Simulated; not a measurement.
Crystal: Pt.

```
CELL_PARAMETERS angstrom
0.00000 1.96090 1.96090
1.96090 0.00000 1.96090
1.96090 1.96090 0.00000
ATOMIC_POSITIONS crystal
Pt 0.00000 0.00000 0.00000
```

Base run:

| Property | Result |
| --- | --- |
| Program | unnamed code |
| Functional | r2SCAN |
| Potentials or basis | all-electron LAPW, scalar-relativistic |
| Cutoff | 270 eV |
| Density cutoff | 1081 eV |
| Basis error allowed | 0.001 eV/atom |
| k mesh | 12 × 12 × 12 |
| Occupations | fermi-dirac, width 0.05 eV |
| Spin | no spin polarisation |

Its results: pressure 4.2 GPa.

Question: The run is repeated on the same cell with these changes: functional from r2SCAN to revPBE. What comes out?

Answer: Pressure 13.3 GPa.

Not every run made on this cell is shown here.

Of two timed runs behind this, the shorter took 14 s of wall time and the longer 15 s, on one thread of Arm Neoverse V1 or Arm Neoverse V2. The hosts were shared, and the program was a development build.
